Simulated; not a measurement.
**What DFT gives for KCuSe**

```
CELL_PARAMETERS angstrom
4.19435 0.00000 0.00000
-2.09717 3.63241 0.00000
0.00000 0.00000 9.57274
ATOMIC_POSITIONS crystal
Se 0.33330 0.66670 0.25000
Se 0.66660 0.33330 0.75000
K 0.00000 0.00000 0.00000
K 0.00000 0.00000 0.50000
Cu 0.33330 0.66670 0.75000
Cu 0.66660 0.33330 0.25000
```

Level: PBE, no spin polarisation; 420 eV; 9×9×4 Γ-centred mesh; fermi-dirac occupations (width 0.1453 eV); the program, fixed geometry.

Question: Which element gives electrons and which takes them?

Answer: Bader charges in e: K +0.76, Cu +0.16, Se -0.92. In the mean K gives up most and Se takes most.

Question: Metal or insulator?

Answer: Counting bands on this mesh leaves a gap of 0.22 eV, but it is narrow, so a finer mesh and a narrower smearing would have to settle it.

Question: Describe some of the short contacts.

Answer: Se–Cu at 2.42 Å: least valence density 0.44 e/Å³ and ELF 0.26 there. K–Se at 3.40 Å: least valence density 0.07 e/Å³ and ELF 0.04 there. K–Cu at 3.40 Å: least valence density 0.05 e/Å³ and ELF 0.04 there. Both are smooth PAW fields, read partly inside the augmentation spheres.

Question: Is it stable against the elements?

Answer: -0.68 eV an atom against the elements' usual phases (free molecules for gases, crystals otherwise, with no correction for O₂ or N₂), so it is bound against them; other compounds may still compete. Relaxing would lower it.

Origin: a database entry at a rescaled volume. Caveats: the gap is not wide against the smearing.

Timing: the run behind this (6 atoms in its input) took 80 s (wall time) on one thread (processor not recorded). The program was a development build.
